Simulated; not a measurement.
²⁵Mg nuclear quadrupole resonance in MgF₂

Cell: a computed structure from the Materials Project (it need not be an observed phase).

```cif
data_MgF2
_symmetry_space_group_name_H-M 'Pa-3'
_symmetry_Int_Tables_number 205
_cell_length_a 5.0123
_cell_length_b 5.0123
_cell_length_c 5.0123
_cell_angle_alpha 90.000
_cell_angle_beta 90.000
_cell_angle_gamma 90.000
loop_
_atom_site_label
_atom_site_type_symbol
_atom_site_symmetry_multiplicity
_atom_site_Wyckoff_symbol
_atom_site_fract_x
_atom_site_fract_y
_atom_site_fract_z
Mg Mg 4 a 0.0000 0.5000 0.5000
F F 8 c 0.3399 0.1601 0.8399
```

One atom of each set is listed.

The numbers come from a DFT calculation (PBE, plane waves and PAW, scalar-relativistic, 420 eV cutoff, Γ-centred 5×5×5 k-points, Fermi–Dirac smearing 0.02 eV).

²⁵Mg: I = 5/2, Q = 199.4 mb (year-2017 value). Static lattice, zero field.

(1) The simulated lines lie at 0.964, 1.93 MHz. What are |C_Q|, η and |V_zz| at Mg?

## Answers

(1) For I = 5/2 and η = 0 the lines are 3|C_Q|/20 and twice that; η pulls their ratio below 2. Here |C_Q| = 6.43 MHz, η = 0.00 and |V_zz| = 1.33 × 10²¹ V/m². The calculation gives V_zz positive; the lines don't show the sign. The site has 6 F at 2.05 Å.

An axis of threefold or higher order runs through Mg, so V_zz lies along it and η is zero.

The run took 8.3 s of wall time (8.3 s of CPU time) and 0.44 GiB at its peak, on 1 thread of Intel Xeon Platinum 8375C CPU @ 2.90GHz (Ice Lake) (x86_64; 90 cores open to the job, memory cap 2.5 GiB, no GPU), a shared host with a load of 0.8 a core.
